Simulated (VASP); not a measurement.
Write the native input for VASP 6.6.1 that does the following.

```
Task                    : density of states
Functional              : PBE
Potentials or basis     : VASP PAW PBE potentials, release 64 (Ta_pv, O, Li_sv)
Cutoff                  : 520 eV
k mesh                  : 5 × 5 × 5
Occupations             : fermi-dirac, width 0.05 eV
Spin                    : no spin polarisation
Hubbard terms           : Ta d U = 5 eV
k mesh for the DOS      : 8 × 8 × 8
Occupations for the DOS : tetrahedron
Further INCAR settings  : ALGO = Normal; EDIFF = 1e-07
```

LiTaO3:

```
Ta O Li
1.0
     2.57700    1.48783    4.59433
    -2.57700    1.48783    4.59433
     0.00000   -2.97566    4.59433
Ta O Li
2 6 2
Direct
  0.49910 0.49910 0.49910
  0.99910 0.99910 0.99910
  0.13630 0.77357 0.38073
  0.77357 0.38073 0.13630
  0.38073 0.13630 0.77357
  0.88073 0.27357 0.63630
  0.63630 0.88073 0.27357
  0.27357 0.63630 0.88073
  0.21920 0.21920 0.21920
  0.71920 0.71920 0.71920
```

These files were run (other wordings do the same):

POSCAR

```
LiTaO3
1.0
    2.5770000000      1.4878316437      4.5943333333
   -2.5770000000      1.4878316437      4.5943333333
    0.0000000000     -2.9756632874      4.5943333333
Ta O Li
2 6 2
Direct
    0.4991000000      0.4991000000      0.4991000000
    0.9991000000      0.9991000000      0.9991000000
    0.1363000000      0.7735700000      0.3807300000
    0.7735700000      0.3807300000      0.1363000000
    0.3807300000      0.1363000000      0.7735700000
    0.8807300000      0.2735700000      0.6363000000
    0.6363000000      0.8807300000      0.2735700000
    0.2735700000      0.6363000000      0.8807300000
    0.2192000000      0.2192000000      0.2192000000
    0.7192000000      0.7192000000      0.7192000000
```

INCAR.step1

```
SYSTEM = LiTaO3
PREC     = Accurate       ! precision mode
ENCUT    = 520            ! plane-wave cutoff, eV
EDIFF    = 1E-7           ! SCF threshold, eV
ISMEAR   = -1             ! smearing method
SIGMA    = 0.05           ! smearing width, eV
LREAL    = .FALSE.        ! projectors in reciprocal space
LASPH    = .TRUE.         ! aspherical terms in the spheres
NELM     = 100            ! most SCF steps
ALGO     = Normal         ! electronic algorithm
ISIF     = 2              ! what is computed and relaxed
LWAVE    = .FALSE.        ! write WAVECAR
LCHARG   = .TRUE.         ! write CHGCAR
LMAXMIX  = 4              ! l up to which the mixer works
LDAU     = .TRUE.         ! DFT+U
LDAUTYPE = 2            
LDAUL    = 2 -1 -1        ! shell
LDAUU    = 5 0 0          ! U, eV
LDAUJ    = 0 0 0        
LDAUPRINT= 1            
GGA      = PE             ! functional
```

KPOINTS.step1

```
Automatic mesh
0
G
  5 5 5
  0 0 0
```

INCAR.step2

```
SYSTEM = LiTaO3
PREC     = Accurate       ! precision mode
ENCUT    = 520            ! plane-wave cutoff, eV
EDIFF    = 1E-7           ! SCF threshold, eV
ISMEAR   = -5             ! smearing method
SIGMA    = 0.05           ! smearing width, eV
LREAL    = .FALSE.        ! projectors in reciprocal space
LASPH    = .TRUE.         ! aspherical terms in the spheres
NELM     = 100            ! most SCF steps
ALGO     = Normal         ! electronic algorithm
ISIF     = 2              ! what is computed and relaxed
LWAVE    = .FALSE.        ! write WAVECAR
LCHARG   = .FALSE.        ! write CHGCAR
LMAXMIX  = 4              ! l up to which the mixer works
LDAU     = .TRUE.         ! DFT+U
LDAUTYPE = 2            
LDAUL    = 2 -1 -1        ! shell
LDAUU    = 5 0 0          ! U, eV
LDAUJ    = 0 0 0        
LDAUPRINT= 1            
GGA      = PE             ! functional
LORBIT   = 10             ! projections on sites
NEDOS    = 1001           ! points of the DOS
ICHARG   = 11             ! starting density
```

KPOINTS.step2

```
Automatic mesh
0
G
  8 8 8
  0 0 0
```

Potentials or basis: VASP PAW PBE potentials, release 64 (Ta_pv, O, Li_sv).

The run is started by

```console
$ cat potpaw_PBE.64/Ta_pv/POTCAR potpaw_PBE.64/O/POTCAR potpaw_PBE.64/Li_sv/POTCAR > POTCAR
$ cp INCAR.step1 INCAR
$ cp KPOINTS.step1 KPOINTS
$ mpirun -np 1 vasp_std > vasp.out
$ cp INCAR.step2 INCAR
$ cp KPOINTS.step2 KPOINTS
$ mpirun -np 1 vasp_std > vasp.out
```

It gave:

```yaml
Valence_electrons_inside_the_program's_atomic_spheres: Ta 8.66; O 5.13; Li 2.06
```

Wall time 3.7 min on 1 thread of AMD EPYC 9R45 96-Core Processor (Zen 5) (shared host), peak memory 0.35 GiB.
